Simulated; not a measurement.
Input and command of a plane-wave DFT calculation:

```yaml
crystal:
  lattice:
    - [-2.061406515, 2.061406515, 6.84126896]
    - [2.061406515, -2.061406515, 6.84126896]
    - [2.061406515, 2.061406515, -6.84126896]
  atoms:
    - { symbol: Rb, position: [0.3529868, 0.3529868, 0.0] }
    - { symbol: Rb, position: [0.6470132, 0.6470132, 0.0] }
    - { symbol: Zn, position: [0.0, 0.0, 0.0] }
    - { symbol: F, position: [0.14773839, 0.14773839, 0.0] }
    - { symbol: F, position: [0.85226161, 0.85226161, 0.0] }
    - { symbol: F, position: [0.5, 0.0, 0.5] }
    - { symbol: F, position: [0.0, 0.5, 0.5] }
basis:
  ecutwfc: 420
kpoints:
  mp_grid: { grid: [6, 6, 6] }
hamiltonian:
  xc: pbe
scf:
  occupations: { method: gaussian, width: 0.1 }
  lower_state_search: "off"
output:
  forces: true
  stress: true
  eigenvalues: true
```

```bash
dft run input.yaml --threads 1 --pin off --max-ram 2560MiB --backend cpu --events-out ev --progress --plain --runs-dir out
```

Processor: Arm Neoverse V1, 1 thread, on a host shared with other jobs.

Problem. Estimate time, memory and problem size.

Solution. About 7.4 s on 1 thread of Arm Neoverse V1, on a shared host, peak memory 0.39 GiB. It solves 36 bands at 30 k points (the mesh reduced by symmetry) with about 2275 plane waves, in 7 SCF iterations.
